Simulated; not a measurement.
# SnP (I4mm): reference runs

How does SnP come out in PBE? The cell is run as given and disturbed.

Everything below comes from runs of the program. Logs are shortened: lines on timing, memory, paths and dates and some standing lists are left out, and cuts for length are marked.

### 1 The structure

It takes space group I4mm (No. 107, tetragonal). The conventional cell has a = 3.841 Å, b = 3.841 Å, c = 6.070 Å, α = 90.00°, β = 90.00°, γ = 90.00°. Sn (site symmetry 4mm) is surrounded by 5 P at 2.61 to 2.75 Å. P (site symmetry 4mm) has 5 Sn at 2.61 to 2.75 Å as nearest neighbours.

The cell comes from a database or a generator and needn't be the stable form of this composition.

### 2 Single point, PBE

The input, input.yaml:

```yaml
crystal:
  lattice:
    - [-1.9203422812, 1.9203422812, 3.0350411077]
    - [1.9203422812, -1.9203422812, 3.0350411077]
    - [1.9203422812, 1.9203422812, -3.0350411077]
  atoms:
    - { symbol: Sn, position: [0.0006089, 0.0006089, 0.0] }
    - { symbol: P, position: [0.5713921, 0.5713921, 0.0] }
kpoints:
  mp_grid: { grid: [10, 10, 10] }
scf:
  occupations: { method: fermi_dirac, width: 0.05 }
hamiltonian:
  xc: pbe
  pseudopotentials: { kind: all_electron, lapw: { basis_error: 0.001 } }
output:
  forces: true
  stress: true
  eigenvalues: true
  populations: true
```

Potentials or basis: all-electron LAPW, scalar-relativistic.

Launch:

```
$ dft run input.yaml --threads 1 --pin off --max-ram 2560MiB --backend cpu --events-out ev --progress --plain --runs-dir out
```

The log of the run:

```text
Warning: RAYON_NUM_THREADS=1 ignored (pool sized by the plan → 1); use --threads N
Sn: projections on atomic orbitals take those of the free atom 1s2 2s2 2p6 3s2 3p6 3d10 4s2 4p6 4d10 5s2 5p2, of charge +0.00 (hamiltonian.pseudopotentials.projection_atoms)
P: projections on atomic orbitals take those of the free atom 1s2 2s2 2p6 3s2 3p3, of charge +0.00 (hamiltonian.pseudopotentials.projection_atoms)
LAPW: plane waves up to 7.713 Å⁻¹, error target 1.0e-3 eV per atom; small_component_spin mean_spin; P in spheres of 1.134 Å, 13 of its electrons in bands, Dirac shells []; Sn in spheres of 1.472 Å, 22 of its electrons in bands, Dirac shells [] (how accurate: hamiltonian.pseudopotentials.lapw.basis_error, Limitations)
Engine: dft, x86_64-unknown-linux-gnu
Pseudopotentials: kind: all_electron
Pseudopotential: Sn, LAPW, valence charge 22, lapw/all_electron/scalar/gaussian/Sn, Koelling and Harmon's equation, gaussian nucleus
Pseudopotential: P, LAPW, valence charge 13, lapw/all_electron/scalar/gaussian/P, Koelling and Harmon's equation, gaussian nucleus
Functional definition: PBE
  parameter kappa = 0.804
  parameter beta = 0.06672455060314922
  exchange = pbe_x(kappa = kappa, mu = beta*pi^2/3)
  correlation = pbe_c(beta = beta)
Crystal: 2 atoms, lattice volume = 44.769 Å³
Basis set: ecut = 226.65929105045615 eV, 339 PW (Γ), exchange–correlation at level 2
Bands: 22, of which v1, the nominal top of the filled ones, is band 18 counted from 1 (17 counted from 0)
Symmetry: 8 space group operations
Space group: I4mm (ITA 107), of the structure as read, at distance tolerance 3.6e-5 Å
k-points: 102 of 1000 (time reversal used)
Non-local potential: Sn, projectors of the file, none
Non-local potential: P, projectors of the file, none
Initial density: superposition of atomic densities (chi_scale 0.1, normalization cell, long waves kept (reshape's long-wave potential 0.00 eV rms))
Initial wavefunctions: plane waves of lowest kinetic energy (no species holds an atomic orbital)
Functional: x = pbe(κ = 0.804, μ = 0.2195149727645171), c = pbe(β = 0.06672455060314922)
iter 1 solved again at ethr=1.88e-3 eV; its pass at ethr=1.00e-1 eV (dr2=6.58e-1 eV) is discarded
SCF iter   1: F=—  HF=-177398.658038 eV  |F-HF|=—  |Δ(HF+E_count)|=         —  Δρ=2.86e-2  dr2=6.60e-1  ethr=1.88e-3  ⟨swp⟩=2.0  Hψ=14812  notcnv=0
preconditioner: auto → Kerker (q_TF=auto, 2.619 Å⁻¹)  [metal: Δε(μ)=0.009 eV  Ē_g=17.922 eV  σ=0.050 eV  W_gap=0.05  n_scr=14 (ndim 8)  ℏωp=24.2 eV  f_vac=0.000  D(μ)=0.48/eV (n_scr^D=0)]
SCF iter   2: F=—  HF=-177398.497267 eV  |F-HF|=—  |Δ(HF+E_count)|=   1.61e-1  Δρ=1.67e-2  dr2=2.12e-1  ethr=1.88e-3  ⟨swp⟩=2.0  Hψ=6533  notcnv=0
SCF iter   3: F=—  HF=-177398.460624 eV  |F-HF|=—  |Δ(HF+E_count)|=   3.66e-2  Δρ=7.38e-3  dr2=4.15e-2  ethr=6.05e-4  ⟨swp⟩=2.0  Hψ=6534  notcnv=0
iter 4 solved again at ethr=5.17e-6 eV; its pass at ethr=1.19e-4 eV (dr2=1.81e-3 eV) is discarded
SCF iter   4: F=—  HF=-177398.460424 eV  |F-HF|=—  |Δ(HF+E_count)|=         —  Δρ=1.75e-3  dr2=1.80e-3  ethr=5.17e-6  ⟨swp⟩=2.0  Hψ=11098  notcnv=0
the basis was enlarged: its passes take 59.9 KiB over the memory plan, 1 of 1 planned eigensolver slots
SCF iter   5: F=—  HF=-177398.458541 eV  |F-HF|=—  |Δ(HF+E_count)|=   1.88e-3  Δρ=6.99e-4  dr2=2.44e-4  ethr=5.14e-6  ⟨swp⟩=2.0  Hψ=6100  notcnv=0
SCF iter   6: F=—  HF=-177398.458762 eV  |F-HF|=—  |Δ(HF+E_count)|=   2.21e-4  Δρ=2.86e-4  dr2=5.10e-5  ethr=6.97e-7  ⟨swp⟩=3.0  Hψ=6434  notcnv=0
SCF iter   7: F=—  HF=-177398.458811 eV  |F-HF|=—  |Δ(HF+E_count)|=   4.87e-5  Δρ=7.63e-5  dr2=5.00e-6  ethr=1.46e-7  ⟨swp⟩=3.0  Hψ=6570  notcnv=0
SCF iter   8: F=—  HF=-177398.458812 eV  |F-HF|=—  |Δ(HF+E_count)|=   1.09e-6  Δρ=3.11e-5  dr2=7.49e-7  ethr=1.43e-8  ⟨swp⟩=3.0  Hψ=6416  notcnv=0
SCF iter   9: F=—  HF=-177398.458812 eV  |F-HF|=—  |Δ(HF+E_count)|=   2.43e-7  Δρ=1.36e-5  dr2=1.02e-7  ethr=2.14e-9  ⟨swp⟩=2.0  Hψ=6099  notcnv=0
SCF iter  10: F=-177398.458812 eV  HF=-177398.458812 eV  |F-HF|=4.22e-9  |Δ(HF+E_count)|=   3.75e-9  Δρ=3.84e-6  dr2=5.47e-9  ethr=2.92e-10  ⟨swp⟩=2.3  Hψ=6134  notcnv=0
SCF 1 converged in 10 iterations: F = -177398.458812 eV  dr2 = 5.47e-9
SCF converged after 10 iterations
Free energy (F): -177398.458812 eV
Harris-Foulkes:  -177398.458812 eV  (|F-HF|=4.22e-9)
Internal energy: -177398.455217 eV  (E = F + TS)
E sigma→0 (E₀):  -177398.457014 eV
Entropy (-TS):   -0.003595 eV (-1.797 meV/atom)
Fermi energy:    12.038904 eV
--- Per-component energies (eV) ---
  E_band       = -1667.470319
  E_kinetic    = 186126.154727
  E_xc         = -5129.442298
  E_electrostatic = -358395.167646  (all electrons and nuclei)
  E_smearing   = -0.003595  (= −TS)
  E_closure    = 0.000000  (closes the sum)
  E_atoms      = -177389.234610  (free atoms, spherical and without spin; not in F)
  Σ components = -177398.458812   (vs F -177398.458812, Δ=0.00e0)
  Basis errors (estimates in eV, not in F): energy 4.3e-4 per atom: plane waves 3.8e-4 (2.1e-4 summed), levels above the bands 4.1e-58, relativity 2.9e-8, radial functions 4.7e-5, core shells 9.1e-9; eigenvalues (radial functions only) 9.6e-7; not estimated: angular momenta, meshes, grids; target (lapw.basis_error) 1.0e-3; muffin-tin radii P 1.134 Å, Sn 1.472 Å
--- Forces (eV/Å), atoms counted from 1 ---
  atom   1  Sn     0.00000000     0.00000000     0.12534733
  atom   2  P     -0.00000000    -0.00000000    -0.12534677
  max |Σ_I F_I| component: 5.57e-7 eV/Å
--- Stress (GPa, compression-positive) ---
        1.528294      -0.000000       0.000000
       -0.000000       1.528294      -0.000000
        0.000000      -0.000000       1.343593
  P = ⅓ Tr σ = 1.4667 GPa (14.667 kbar)
--- Band table (eV; the first three rows and the last of 102) ---
  k-point 0: bands = ["-156.5211", "-117.5702", "-107.0128", "-107.0128", "-106.9919", "-73.3589", "-73.3589", "-73.3568", "-9.6259", "-9.6184", "-9.6058", "-9.5958", "-9.5958", "-1.0829", "9.9956", "10.4733", "10.4733", "10.9358", "15.8109", "16.6675", "16.6675", "17.1989"]
  k-point 1: bands = ["-156.5211", "-117.5702", "-107.0129", "-107.0128", "-106.9919", "-73.3589", "-73.3589", "-73.3568", "-9.6240", "-9.6127", "-9.6094", "-9.5976", "-9.5933", "-0.9025", "8.5306", "10.1369", "10.6305", "12.2370", "15.5835", "16.1281", "16.3481", "17.6912"]
  k-point 2: bands = ["-156.5211", "-117.5702", "-107.0128", "-107.0128", "-106.9919", "-73.3590", "-73.3590", "-73.3569", "-9.6266", "-9.6131", "-9.6030", "-9.5968", "-9.5869", "-0.3676", "7.2419", "9.4050", "9.9012", "12.8793", "15.1150", "15.2544", "16.2249", "18.5269"]
  k-point 101: bands = ["-156.5211", "-117.5702", "-107.0128", "-107.0128", "-106.9919", "-73.3590", "-73.3590", "-73.3570", "-9.6613", "-9.6292", "-9.5960", "-9.5647", "-9.5647", "1.2307", "4.9052", "8.6803", "8.8544", "8.8544", "14.8401", "19.8210", "19.8867", "19.8867"]
--- Löwdin populations: 2 sites ---
  site symbol       q [e]
     0     Sn     49.6596
     1      P     15.2747
  spilling = 0.001010 (of n_electrons = 65.000000)
```

It took 64 s on 1 thread of Intel Xeon Platinum 8259CL at 2.50GHz (Skylake/Cascade Lake), shared host; peak memory 0.4 GiB.

Results:

| Property | Result |
| --- | --- |
| Free energy | -177398.4588 eV |
| Pressure | 1.5 GPa |
| Largest force | 0.125 eV/Å |
| Band gap on the k mesh | none (metal or under the smearing width) |
| Loewdin charges | Sn +0.34; P -0.27 e |

Forces in eV/Å, atoms in the order of the input:
```
Sn   0.000  0.000  0.125
P    0.000  0.000 -0.125
```

Stress tensor (GPa, compression positive):
```
1.53 0.00 0.00
0.00 1.53 0.00
0.00 0.00 1.34
```

Levels at points of the mesh, in eV from the Fermi level:
```
              k point  band 15  band 16  band 17  band 18  band 19  band 20  band 21  band 22
   (0.00, 0.00, 0.00)    -2.04    -1.57    -1.57    -1.10     3.77     4.63     4.63     5.16
  (0.00, 0.00, -0.50)    -5.98    -5.70    -4.03    -2.90     1.81     6.20     8.51     9.31
  (0.00, -0.50, 0.00)    -8.49    -2.04    -0.85     0.62     1.79     2.10     2.83     8.98
(-0.50, -0.50, -0.50)    -7.13    -3.36    -3.18    -3.18     2.80     7.78     7.85     7.85
```

### 3 Single point, PBE (atoms moved at random, drawn with an rms of 0.05 Å)

input.yaml, as its differences from that of step 2:

```diff
@@ -6,4 +6,4 @@
   atoms:
-    - { symbol: Sn, position: [0.0006089, 0.0006089, 0.0] }
-    - { symbol: P, position: [0.5713921, 0.5713921, 0.0] }
+    - { symbol: Sn, position: [-0.011475, 0.012582, 0.001285] }
+    - { symbol: P, position: [0.577524, 0.566863, -0.009886] }
 kpoints:
```

Potentials or basis: all-electron LAPW, scalar-relativistic.

Launch:

```
$ dft run input.yaml --threads 1 --pin off --max-ram 2560MiB --backend cpu --events-out ev --progress --plain --runs-dir out
```

The log of the run:

```text
Warning: RAYON_NUM_THREADS=1 ignored (pool sized by the plan → 1); use --threads N
Sn: projections on atomic orbitals take those of the free atom 1s2 2s2 2p6 3s2 3p6 3d10 4s2 4p6 4d10 5s2 5p2, of charge +0.00 (hamiltonian.pseudopotentials.projection_atoms)
P: projections on atomic orbitals take those of the free atom 1s2 2s2 2p6 3s2 3p3, of charge +0.00 (hamiltonian.pseudopotentials.projection_atoms)
LAPW: plane waves up to 7.864 Å⁻¹, error target 1.0e-3 eV per atom; small_component_spin mean_spin; P in spheres of 1.119 Å, 13 of its electrons in bands, Dirac shells []; Sn in spheres of 1.449 Å, 22 of its electrons in bands, Dirac shells [] (how accurate: hamiltonian.pseudopotentials.lapw.basis_error, Limitations)
[... 9 set-up lines as earlier in the session ...]
Crystal: 2 atoms, lattice volume = 44.769 Å³
Basis set: ecut = 235.60299750719082 eV, 371 PW (Γ), FFT grids on a1+a3, a2+a3, a3, exchange–correlation at level 2
Bands: 22, of which v1, the nominal top of the filled ones, is band 18 counted from 1 (17 counted from 0)
Symmetry: 1 space group operations
Space group: P1 (ITA 1), of the structure as read, at distance tolerance 3.6e-5 Å
k-points: 504 of 1000 (time reversal used)
[... 5 set-up lines as earlier in the session ...]
iter 1 solved again at ethr=1.92e-3 eV; its pass at ethr=1.00e-1 eV (dr2=6.72e-1 eV) is discarded
SCF iter   1: F=—  HF=-177398.632918 eV  |F-HF|=—  |Δ(HF+E_count)|=         —  Δρ=2.90e-2  dr2=6.73e-1  ethr=1.92e-3  ⟨swp⟩=2.0  Hψ=73345  notcnv=0
preconditioner: auto → Kerker (q_TF=auto, 2.619 Å⁻¹)  [metal: Δε(μ)=0.004 eV  Ē_g=17.942 eV  σ=0.050 eV  W_gap=0.02  n_scr=14 (ndim 8)  ℏωp=24.2 eV  f_vac=0.000  D(μ)=0.48/eV (n_scr^D=0)]
SCF iter   2: F=—  HF=-177398.473012 eV  |F-HF|=—  |Δ(HF+E_count)|=   1.60e-1  Δρ=1.71e-2  dr2=2.19e-1  ethr=1.92e-3  ⟨swp⟩=2.0  Hψ=32257  notcnv=0
SCF iter   3: F=—  HF=-177398.434033 eV  |F-HF|=—  |Δ(HF+E_count)|=   3.90e-2  Δρ=7.33e-3  dr2=4.04e-2  ethr=6.27e-4  ⟨swp⟩=2.0  Hψ=32258  notcnv=0
iter 4 solved again at ethr=5.23e-6 eV; its pass at ethr=1.15e-4 eV (dr2=1.83e-3 eV) is discarded
SCF iter   4: F=—  HF=-177398.433640 eV  |F-HF|=—  |Δ(HF+E_count)|=         —  Δρ=1.77e-3  dr2=1.82e-3  ethr=5.23e-6  ⟨swp⟩=2.0  Hψ=54768  notcnv=0
the basis was enlarged: its passes take 117.6 KiB over the memory plan, 1 of 1 planned eigensolver slots
SCF iter   5: F=—  HF=-177398.431764 eV  |F-HF|=—  |Δ(HF+E_count)|=   1.88e-3  Δρ=7.23e-4  dr2=2.71e-4  ethr=5.19e-6  ⟨swp⟩=2.0  Hψ=30073  notcnv=0
SCF iter   6: F=—  HF=-177398.432000 eV  |F-HF|=—  |Δ(HF+E_count)|=   2.35e-4  Δρ=2.86e-4  dr2=5.32e-5  ethr=7.73e-7  ⟨swp⟩=3.0  Hψ=31892  notcnv=0
SCF iter   7: F=—  HF=-177398.432045 eV  |F-HF|=—  |Δ(HF+E_count)|=   4.52e-5  Δρ=7.66e-5  dr2=5.09e-6  ethr=1.52e-7  ⟨swp⟩=3.0  Hψ=32411  notcnv=0
SCF iter   8: F=—  HF=-177398.432045 eV  |F-HF|=—  |Δ(HF+E_count)|=   6.29e-7  Δρ=3.07e-5  dr2=7.11e-7  ethr=1.45e-8  ⟨swp⟩=3.0  Hψ=31434  notcnv=0
SCF iter   9: F=-177398.432045 eV  HF=-177398.432045 eV  |F-HF|=4.91e-8  |Δ(HF+E_count)|=   2.19e-7  Δρ=1.30e-5  dr2=9.24e-8  ethr=2.03e-9  ⟨swp⟩=2.0  Hψ=30072  notcnv=0
SCF 1 converged in 9 iterations: F = -177398.432045 eV  dr2 = 9.24e-8
SCF converged after 9 iterations
Free energy (F): -177398.432045 eV
Harris-Foulkes:  -177398.432045 eV  (|F-HF|=4.91e-8)
Internal energy: -177398.428230 eV  (E = F + TS)
E sigma→0 (E₀):  -177398.430138 eV
Entropy (-TS):   -0.003815 eV (-1.907 meV/atom)
Fermi energy:    12.068298 eV
--- Per-component energies (eV) ---
  E_band       = -1667.568111
  E_kinetic    = 186126.699276
  E_xc         = -5129.539764
  E_electrostatic = -358395.587742  (all electrons and nuclei)
  E_smearing   = -0.003815  (= −TS)
  E_closure    = 0.000000  (closes the sum)
  E_atoms      = -177389.234610  (free atoms, spherical and without spin; not in F)
  Σ components = -177398.432045   (vs F -177398.432045, Δ=0.00e0)
  Basis errors (estimates in eV, not in F): energy 4.3e-4 per atom: plane waves 3.9e-4 (2.2e-4 summed), levels above the bands 3.6e-58, relativity 2.6e-8, radial functions 3.5e-5, core shells 1.5e-8; eigenvalues (radial functions only) 9.4e-7; not estimated: angular momenta, meshes, grids; target (lapw.basis_error) 1.0e-3; muffin-tin radii P 1.119 Å, Sn 1.449 Å
--- Forces (eV/Å), atoms counted from 1 ---
  atom   1  Sn    -0.31224793     0.16732368     0.36240094
  atom   2  P      0.31224702    -0.16732353    -0.36239542
  max |Σ_I F_I| component: 5.52e-6 eV/Å
--- Stress (GPa, compression-positive) ---
        1.695710      -0.541191      -0.239418
       -0.541191       1.709566       0.113838
       -0.239418       0.113838       3.024489
  P = ⅓ Tr σ = 2.1433 GPa (21.433 kbar)
--- Band table (eV; the first three rows and the last of 504) ---
  k-point 0: bands = ["-156.5255", "-117.5640", "-107.0163", "-107.0161", "-106.9971", "-73.3572", "-73.3546", "-73.3453", "-9.6260", "-9.6162", "-9.6033", "-9.5921", "-9.5914", "-1.1125", "10.0150", "10.4514", "10.5209", "10.8998", "15.7474", "16.4361", "16.5777", "17.2630"]
  k-point 1: bands = ["-156.5255", "-117.5640", "-107.0163", "-107.0161", "-106.9971", "-73.3572", "-73.3546", "-73.3453", "-9.6240", "-9.6110", "-9.6067", "-9.5938", "-9.5889", "-0.9329", "8.5692", "10.1271", "10.5697", "12.2601", "15.4635", "16.0462", "16.3431", "17.7291"]
  k-point 2: bands = ["-156.5255", "-117.5640", "-107.0163", "-107.0161", "-106.9971", "-73.3573", "-73.3547", "-73.3454", "-9.6250", "-9.6128", "-9.5996", "-9.5943", "-9.5820", "-0.4015", "7.2811", "9.4098", "9.8151", "12.8954", "15.0589", "15.1436", "16.3706", "18.5831"]
  k-point 503: bands = ["-156.5255", "-117.5640", "-107.0163", "-107.0161", "-106.9970", "-73.3573", "-73.3546", "-73.3454", "-9.6616", "-9.6267", "-9.5933", "-9.5605", "-9.5599", "1.2341", "4.7353", "8.7809", "8.8602", "8.9066", "14.7961", "19.8434", "19.9233", "19.9736"]
--- Löwdin populations: 2 sites ---
  site symbol       q [e]
     0     Sn     49.6633
     1      P     15.2701
  spilling = 0.001025 (of n_electrons = 65.000000)
```

populations.tsv:

```text
# site	symbol	l	j	q
# orbitals = lowdin
# n_electrons = 65.000000
# spilling = 0.001025
# projection_atom_Sn: 1s2 2s2 2p6 3s2 3p6 3d10 4s2 4p6 4d10 5s2 5p2
# projection_atom_P: 1s2 2s2 2p6 3s2 3p3
0	Sn	0_1S	-	1.999999
0	Sn	0_2S	-	1.999971
0	Sn	0_3S	-	1.999551
0	Sn	0_4S	-	1.993590
0	Sn	0_5S	-	1.525626
0	Sn	1_2P	-	6.000000
0	Sn	1_3P	-	5.999968
0	Sn	1_4P	-	5.996104
0	Sn	1_5P	-	2.154279
0	Sn	2_3D	-	9.999999
0	Sn	2_4D	-	9.994206
1	P	0_1S	-	1.999906
1	P	0_2S	-	1.992893
1	P	0_3S	-	1.610673
1	P	1_2P	-	5.998787
1	P	1_3P	-	3.667833
```

It took 3.3 min on 1 thread of Intel Xeon Platinum 8259CL at 2.50GHz (Skylake/Cascade Lake), shared host; peak memory 0.98 GiB.

What came out:

```
Free energy            : -177398.4320 eV
Pressure               : 2.1 GPa
Largest force          : 0.507 eV/Å
Band gap on the k mesh : none (metal or under the smearing width)
Loewdin charges        : Sn +0.34; P -0.27 e
```

Forces on the atoms (eV/Å):
```
Sn  -0.312  0.167  0.362
P    0.312 -0.167 -0.362
```

Stress tensor (GPa, compression positive):
```
 1.70 -0.54 -0.24
-0.54  1.71  0.11
-0.24  0.11  3.02
```
